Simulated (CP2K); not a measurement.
Crystal: TaRu.

```
Ta Ru
1.0
     2.86693    0.00000    0.00000
    -0.95818    2.70207    0.00000
     0.00000    0.00000    4.16242
Ta Ru
1 1
Direct
  0.50000 0.50000 0.50000
  0.00000 0.00000 0.00000
```

The cell comes from a database or a generator and needn't be the stable form of this composition.

| Item | Value |
| --- | --- |
| Program | CP2K 2026.2 |
| Task | relaxation of cell and atoms |
| Functional | LDA |
| Potentials or basis | GTH_POTENTIALS Ta GTH-PADE-q13, Ru GTH-PADE-q16; TZVP-MOLOPT-PBE-GTH basis |
| Density cutoff | 6123 eV |
| k mesh | 8 × 8 × 5 |
| Occupations | fermi-dirac, width 0.0259 eV |
| Spin | no spin polarisation |

At the start: pressure -14.7 GPa; volume 16.12 Å³/atom.

**Question.** Where does the relaxation end?

**Answer.** Over 25 steps the energy falls by 195.0 meV/atom and the volume is 12.51 Å³/atom (-22.4 %); space group Cmmm (No. 65, to 0.05 Å).

Step by step:
| step | energy change (eV) | largest force (eV/Å) | volume (Å³) |
| --- | --- | --- | --- |
| 1 | 0.0000 | 0.0000 | 32.24 |
| 2 | -0.0255 | 0.0000 | 31.94 |
| 3 | -0.1301 | 0.0000 | 29.58 |
| 4 | -0.1324 | 0.0000 | 29.26 |
| 5 | -0.1329 | 0.0000 | 29.13 |
| 6 | -0.1335 | 0.0000 | 29.03 |
| 7 | -0.1348 | 0.0000 | 28.88 |
| 8 | -0.1363 | 0.0000 | 28.80 |
| 9 | -0.1375 | 0.0000 | 28.89 |
| 10 | -0.1380 | 0.0000 | 29.04 |
| 11 | -0.1381 | 0.0000 | 29.09 |
| 12 | -0.1381 | 0.0000 | 29.12 |
| 13 | -0.1383 | 0.0000 | 29.16 |
| 14 | -0.1388 | 0.0000 | 29.19 |
| 15 | -0.1397 | 0.0000 | 29.16 |
| 16 | -0.1779 | 0.0000 | 28.61 |
| 17 | -0.3188 | 0.0000 | 26.88 |
| 18 | 0.9603 | 0.0000 | 22.37 |
| 19 | -0.3876 | 0.0000 | 25.10 |
| 20 | -0.3888 | 0.0000 | 25.17 |
| 21 | -0.3887 | 0.0000 | 25.19 |
| 22 | -0.3897 | 0.0000 | 25.13 |
| 23 | -0.3899 | 0.0000 | 25.09 |
| 24 | -0.3901 | 0.0000 | 25.01 |
| 25 | -0.3901 | 0.0000 | 25.01 |

Final structure:
```
CELL_PARAMETERS angstrom
2.40819 0.00000 0.00000
-0.80364 2.27531 0.00000
0.00000 0.00000 4.56505
ATOMIC_POSITIONS crystal
Ta 0.50000 0.50000 0.50000
Ru 0.00000 0.00000 0.00000
```

Caveat: the volume moved by over 15 % at a fixed basis, so the end points are rough; the basis of atomic orbitals isn't converged, which shifts pressures, moduli and gaps.

Run time: the LDA cell relaxation behind this (2 atoms in its input) took 41 min of wall time on one thread of Arm Neoverse V1. Command: `OMP_NUM_THREADS=1 cp2k.psmp -i taru_vcrelax.inp -o taru_vcrelax.out`. The host was shared with other jobs, which can slow a run.
